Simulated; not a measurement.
MnIr:

```xyz
2
Lattice="1.3246 0.7648 4.2399 -1.3246 0.7648 4.2399 0.0000 -1.5295 4.2399" Properties=species:S:1:pos:R:3 pbc="T T T"
Ir    0.0000    0.0000    0.0000
Mn    0.0000    0.0000    6.3598
```

The cell comes from a database or a generator and needn't be the stable form of this composition.

- Program: an electronic-structure code
- Task: relaxation of cell and atoms
- Functional: HSE03
- Potentials or basis: built-in PAW
- Cutoff: 420 eV (not typed: the program's choice for these potentials)
- k mesh: 6 × 6 × 6
- Occupations: fermi-dirac, width 0.05 eV
- Spin: collinear spin, ferromagnetic start
- Starting moments: [0.6, 4.0] μB

At the start: volume 12.88 Å³/atom.

Task: How do energy, volume and symmetry change on relaxing?

Result: It ends after 9 steps and the volume is 14.95 Å³/atom (+16.0 %); space group R-3m (No. 166, to 0.05 Å); moment 4.98 μB per cell.

The path:
| step | energy change (eV) | largest force (eV/Å) | volume (Å³) |
| --- | --- | --- | --- |
| 1 | 0.0000 | 0.0000 | 25.77 |
| 2 | -0.3808 | 0.0000 | 28.89 |
| 3 | -0.4030 | 0.0000 | 29.44 |
| 4 | -0.4035 | 0.0000 | 30.23 |
| 5 | -0.4108 | 0.0000 | 29.86 |
| 6 | -0.4108 | 0.0000 | 29.90 |
| 7 | -0.4153 | 0.0000 | 29.90 |
| 8 | -0.4153 | 0.0000 | 29.91 |
| 9 | -0.4153 | 0.0000 | 29.91 |

Final structure:
```
Ir Mn
1.0
     1.42254    0.82130    4.26609
    -1.42254    0.82130    4.26609
     0.00000   -1.64260    4.26609
Ir Mn
1 1
Direct
  0.00000 0.00000 0.00000
  0.50000 0.50000 0.50000
```

Caveat: the k mesh is coarse (spacing up to 0.46 Å⁻¹), so the values aren't converged, least of all with exact exchange; the magnetic or orbital state may not be the lowest; the volume moved by over 15 %; the plane-wave basis is chosen anew once the cell has moved, so the energies of steps on either side of that aren't comparable; the PAW data sets come from PBE, with cores solved anew for the run's functional, which leaves a small shift of forces and pressure.

Time and hardware: a run of the HSE03 cell relaxation behind this (2 atoms in its input) took 5.8 min of wall time on 2 threads of Arm Neoverse V2, with a peak memory of 1.4 GiB. The command was `dft run input.yaml --threads 2 --pin off --max-ram 5632MiB --backend cpu --events-out ev --progress --plain --runs-dir out`. The host was shared, so the time is rough. The program was a development build.
